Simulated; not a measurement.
# K2H4Pt: a run for the field gradients

```yaml
crystal:
  lattice:
    - [5.57794204, 0.0, 0.0]
    - [0.0, 5.57794204, 0.0]
    - [0.0, 0.0, 8.11163913]
  atoms:
    - { symbol: K, position: [0.5, 0.0, 0.25] }
    - { symbol: K, position: [0.0, 0.5, 0.25] }
    - { symbol: K, position: [0.5, 0.0, 0.75] }
    - { symbol: K, position: [0.0, 0.5, 0.75] }
    - { symbol: H, position: [0.20920733, 0.20920733, 0.0] }
    - { symbol: H, position: [0.79079267, 0.79079267, 0.0] }
    - { symbol: H, position: [0.0, 0.0, 0.20328518] }
    - { symbol: H, position: [0.5, 0.5, 0.29671482] }
    - { symbol: H, position: [0.70920733, 0.29079267, 0.5] }
    - { symbol: H, position: [0.29079267, 0.70920733, 0.5] }
    - { symbol: H, position: [0.5, 0.5, 0.70328518] }
    - { symbol: H, position: [0.0, 0.0, 0.79671482] }
    - { symbol: Pt, position: [0.0, 0.0, 0.0] }
    - { symbol: Pt, position: [0.5, 0.5, 0.5] }
kpoints:
  mp_grid: { grid: [6, 6, 4] }
scf:
  occupations: { method: fermi_dirac, width: 0.05 }
hamiltonian:
  xc: pbe
  pseudopotentials: { kind: nc, accuracy: standard }
output:
  forces: true
  stress: true
  populations: true
  efg: { quadrupole_moments_barn: { K: 0.0603, H: 0.00285783 } }
```

```sh
dft run input.yaml --threads 1 --pin off --max-ram 3072MiB --backend cpu --events-out ev --progress --plain --runs-dir out
```

Question: What happens when this input is run?

Answer: The program refused the input. The program says:

```
Error: output.efg without hamiltonian.pseudopotentials.kind: paw|paw_fr|all_electron or hamiltonian.pseudopotentials.kind: all_electron — the all-electron EFG reconstruction needs the PAW one-centre densities; drop the efg request, or set kind: paw (paw_fr under spin-orbit coupling) (under a functional that reads the kinetic-energy density, kind: paw is refused in some combinations and carries risks of its own in the rest: see hamiltonian.xc for the refusals and hamiltonian.pseudopotentials.kind for the risks, both in the input reference; kind: paw is refused beside gw.static_remainder)
```

Against a sound input the change was `hamiltonian.pseudopotentials`: {kind: paw, frozen_core: stored} → {kind: nc, accuracy: standard}.

With the sound settings the run converges and gives V_zz (10²¹ V/m²) K 0.66 (η 0.00), H5 1.21 (η 0.04), H7 1.21 (η 0.03), Pt 77.5 (η 0.01); a site carries the number of its first atom in the input. Spin–orbit coupling is left out, which by the program's warning shifts gradients at and beside heavy atoms such as Pt by some per cent, and by up to a factor of two.
